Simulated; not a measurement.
# NbC (Niobocarbide) (Fm-3m): reference runs

Reference runs on NbC (Niobocarbide): the cell as given.

All numbers are computed with an electronic-structure code; they aren't measurements. Logs are shortened: lines on timing, memory, paths and dates and some standing lists are left out, and cuts for length are marked.

**1. The structure**

It takes space group Fm-3m (No. 225, cubic). The conventional cell has a = 4.469 Å, b = 4.469 Å, c = 4.469 Å, α = 90.00°, β = 90.00°, γ = 90.00°. Nb (site symmetry m-3m) is surrounded by 6 C at 2.23 Å. Around C (site symmetry m-3m) lie 6 Nb at 2.23 Å.

**2. Single point, PBEsol**

Contents of input.yaml:

```yaml
crystal:
  lattice:
    - [0.0, 2.23455, 2.23455]
    - [2.23455, 0.0, 2.23455]
    - [2.23455, 2.23455, 0.0]
  atoms:
    - { symbol: Nb, position: [0.0, 0.0, 0.0] }
    - { symbol: C, position: [0.5, 0.5, 0.5] }
kpoints:
  mp_grid: { grid: [10, 10, 10] }
scf:
  occupations: { method: fermi_dirac, width: 0.05 }
hamiltonian:
  xc: pbesol
  pseudopotentials: { kind: all_electron, lapw: { basis_error: 0.001 } }
output:
  forces: true
  stress: true
  eigenvalues: true
  populations: true
```

Potentials or basis: all-electron LAPW, scalar-relativistic.

On the command line:

```bash
> dft run input.yaml --threads 1 --pin off --max-ram 3072MiB --backend cpu --events-out ev --progress --plain --runs-dir out
```

The program printed:

```text
Warning: RAYON_NUM_THREADS=1 ignored (pool sized by the plan → 1); use --threads N
Nb: projections on atomic orbitals take those of the free atom 1s2 2s2 2p6 3s2 3p6 3d10 4s2 4p6 4d4 5s1, of charge +0.00 (hamiltonian.pseudopotentials.projection_atoms)
C: projections on atomic orbitals take those of the free atom 1s2 2s2 2p2, of charge +0.00 (hamiltonian.pseudopotentials.projection_atoms)
LAPW: plane waves up to 8.698 Å⁻¹, error target 1.0e-3 eV per atom; small_component_spin mean_spin; C in spheres of 0.981 Å, 6 of its electrons in bands, Dirac shells []; Nb in spheres of 1.253 Å, 31 of its electrons in bands, Dirac shells [] (how accurate: hamiltonian.pseudopotentials.lapw.basis_error, Limitations)
Engine: dft, aarch64-unknown-linux-gnu
Pseudopotentials: kind: all_electron
Pseudopotential: Nb, LAPW, valence charge 31, lapw/all_electron/scalar/gaussian/Nb, Koelling and Harmon's equation, gaussian nucleus
Pseudopotential: C, LAPW, valence charge 6, lapw/all_electron/scalar/gaussian/C, Koelling and Harmon's equation, gaussian nucleus
Functional definition: PBEsol
  exchange = pbesol_x
  correlation = pbesol_c
Crystal: 2 atoms, lattice volume = 22.315 Å³
Basis set: ecut = 288.24508475175327 eV, 259 PW (Γ), exchange–correlation at level 2
Bands: 23, of which v1, the nominal top of the filled ones, is band 19 counted from 1 (18 counted from 0)
Symmetry: 48 space group operations
Space group: Fm-3m (ITA 225), of the structure as read, at distance tolerance 2.8e-5 Å
k-points: 47 of 1000
Non-local potential: Nb, projectors of the file, none
Non-local potential: C, projectors of the file, none
Initial density: superposition of atomic densities (chi_scale 0.1, normalization cell, long waves kept (reshape's long-wave potential 0.00 eV rms))
Initial wavefunctions: plane waves of lowest kinetic energy (no species holds an atomic orbital)
Functional: x = pbesol(κ = 0.804, μ = 0.12345679012345678), c = pbesol(β = 0.046)
iter 1 solved again at ethr=2.40e-2 eV; its pass at ethr=1.00e-1 eV (dr2=8.88e0 eV) is discarded
SCF iter   1: F=—  HF=-104926.370771 eV  |F-HF|=—  |Δ(HF+E_count)|=         —  Δρ=1.74e-1  dr2=8.88e0  ethr=2.40e-2  ⟨swp⟩=2.0  Hψ=6870  notcnv=0
preconditioner: auto → Kerker (q_TF=auto, 2.968 Å⁻¹)  [metal: Δε(μ)=0.033 eV  Ē_g=20.133 eV  σ=0.050 eV  W_gap=0.16  n_scr=14 (ndim 8)  ℏωp=30.4 eV  f_vac=0.000  D(μ)=0.60/eV (n_scr^D=0)]
iter 2 solved again at ethr=4.79e-4 eV; its pass at ethr=2.40e-2 eV (dr2=1.77e-1 eV) is discarded
SCF iter   2: F=—  HF=-104922.840603 eV  |F-HF|=—  |Δ(HF+E_count)|=    3.53e0  Δρ=2.96e-2  dr2=1.78e-1  ethr=4.79e-4  ⟨swp⟩=2.0  Hψ=11957  notcnv=0
automatic band count: the SCF goes on with 27 bands, as 23 were too few: the levels above may hold too much charge
preconditioner: auto → none  [insulator: Δε(μ)=0.182 eV  Ē_g=13.946 eV  σ=0.050 eV  W_gap=0.69  n_scr=14 (ndim 8)  ℏωp=23.6 eV  f_vac=0.000  D(μ)=0.32/eV (n_scr^D=0)  ε∞_Penn≈3.9]
SCF iter   3: F=—  HF=-104922.795599 eV  |F-HF|=—  |Δ(HF+E_count)|=         —  Δρ=1.40e-2  dr2=2.76e-2  ethr=4.79e-4  ⟨swp⟩=2.0  Hψ=3557  notcnv=0
the basis was enlarged: its passes take 135.4 KiB over the memory plan, 1 of 1 planned eigensolver slots
SCF iter   4: F=—  HF=-104922.777594 eV  |F-HF|=—  |Δ(HF+E_count)|=   1.80e-2  Δρ=1.92e-3  dr2=9.21e-4  ethr=7.47e-5  ⟨swp⟩=2.0  Hψ=3805  notcnv=0
SCF iter   5: F=—  HF=-104922.777419 eV  |F-HF|=—  |Δ(HF+E_count)|=   1.75e-4  Δρ=4.21e-4  dr2=4.15e-5  ethr=2.49e-6  ⟨swp⟩=2.0  Hψ=3516  notcnv=0
SCF iter   6: F=—  HF=-104922.777406 eV  |F-HF|=—  |Δ(HF+E_count)|=   1.29e-5  Δρ=5.27e-5  dr2=7.51e-7  ethr=1.12e-7  ⟨swp⟩=2.0  Hψ=3516  notcnv=0
SCF iter   7: F=-104922.777406 eV  HF=-104922.777406 eV  |F-HF|=1.96e-8  |Δ(HF+E_count)|=   1.68e-7  Δρ=8.28e-6  dr2=9.97e-9  ethr=2.03e-9  ⟨swp⟩=2.0  Hψ=3516  notcnv=0
SCF 1 converged in 7 iterations: F = -104922.777406 eV  dr2 = 9.97e-9
SCF converged after 7 iterations
Free energy (F): -104922.777406 eV
Harris-Foulkes:  -104922.777406 eV  (|F-HF|=1.96e-8)
Internal energy: -104922.774539 eV  (E = F + TS)
E sigma→0 (E₀):  -104922.775972 eV
Entropy (-TS):   -0.002867 eV (-1.434 meV/atom)
Fermi energy:    20.427883 eV
--- Per-component energies (eV) ---
  E_band       = -4989.681690
  E_kinetic    = 108500.815708
  E_xc         = -3325.353413
  E_electrostatic = -210098.236834  (all electrons and nuclei)
  E_smearing   = -0.002867  (= −TS)
  E_closure    = 0.000000  (closes the sum)
  E_atoms      = -104900.971647  (free atoms, spherical and without spin; not in F)
  Σ components = -104922.777406   (vs F -104922.777406, Δ=0.00e0)
  Basis errors (estimates in eV, not in F): energy 3.8e-4 per atom: plane waves 3.4e-4 (1.9e-4 summed), levels above the bands 7.5e-144, relativity 1.1e-8, radial functions 4.4e-5, core shells 2.1e-13; eigenvalues (radial functions only) 3.9e-5; not estimated: angular momenta, meshes, grids; target (lapw.basis_error) 1.0e-3; muffin-tin radii C 0.981 Å, Nb 1.253 Å
--- Forces (eV/Å), atoms counted from 1 ---
  atom   1  Nb    -0.00000000     0.00000000    -0.00000000
  atom   2  C      0.00000000    -0.00000000    -0.00000000
  max |Σ_I F_I| component: 1.91e-30 eV/Å
--- Stress (GPa, compression-positive) ---
       -4.173150       0.000000      -0.000000
        0.000000      -4.173150       0.000000
       -0.000000       0.000000      -4.173150
  P = ⅓ Tr σ = -4.1732 GPa (-41.732 kbar)
--- Band table (eV; the first three rows and the last of 47) ---
  k-point 0: bands = ["-414.9873", "-323.1250", "-323.1250", "-323.1250", "-243.9359", "-172.9908", "-172.9908", "-172.9908", "-172.9882", "-172.9882", "-35.1190", "-10.8650", "-10.8650", "-10.8650", "7.0867", "19.1619", "19.1619", "19.1619", "20.2964", "20.2964", "20.2964", "20.8411", "20.8411", "28.1349", "30.3652", "42.7359", "42.7359"]
  k-point 1: bands = ["-414.9873", "-323.1250", "-323.1250", "-323.1250", "-243.9359", "-172.9908", "-172.9908", "-172.9908", "-172.9882", "-172.9882", "-35.1087", "-10.9518", "-10.8731", "-10.8731", "7.3401", "18.1995", "18.5692", "18.5692", "19.6672", "19.6672", "20.7827", "22.5651", "22.5651", "28.5825", "30.9669", "40.9453", "41.6214"]
  k-point 2: bands = ["-414.9873", "-323.1250", "-323.1250", "-323.1250", "-243.9359", "-172.9908", "-172.9908", "-172.9908", "-172.9882", "-172.9882", "-35.0816", "-11.1735", "-10.8942", "-10.8942", "8.0431", "16.6243", "17.2358", "17.2358", "20.2619", "20.2619", "21.3382", "24.7335", "24.7335", "29.4307", "32.3351", "38.8577", "39.0164"]
  k-point 46: bands = ["-414.9873", "-323.1250", "-323.1250", "-323.1250", "-243.9359", "-172.9908", "-172.9908", "-172.9908", "-172.9882", "-172.9882", "-34.9738", "-11.4594", "-11.3181", "-11.1719", "9.1659", "16.0507", "16.1058", "16.2125", "21.2643", "22.7320", "23.7574", "25.2674", "26.2697", "32.8885", "33.4532", "34.2645", "37.6730"]
--- Löwdin populations: 2 sites ---
  site symbol       q [e]
     0     Nb     40.3127
     1      C      6.6446
  spilling = 0.000910 (of n_electrons = 47.000000)
```

Wall time 7.8 s (1 thread of Arm Neoverse V2, shared host); peak memory 0.29 GiB.

Results:

```yaml
Free_energy: -104922.7774 eV
Pressure: -4.2 GPa
Band_gap_on_the_k_mesh: none (metal or under the smearing width)
Loewdin_charges: Nb +0.69; C -0.64 e
```

Levels at points of the mesh, in eV from the Fermi level:
```
             k point  band 17  band 18  band 19  band 20  band 21  band 22
  (0.00, 0.00, 0.00)    -1.27    -1.27    -0.13    -0.13    -0.13     0.41
 (0.00, 0.00, -0.50)    -5.06    -5.06     2.22     2.22     3.65     5.79
(0.00, -0.50, -0.50)    -3.78    -1.23    -1.23     2.06     3.32     3.32
```
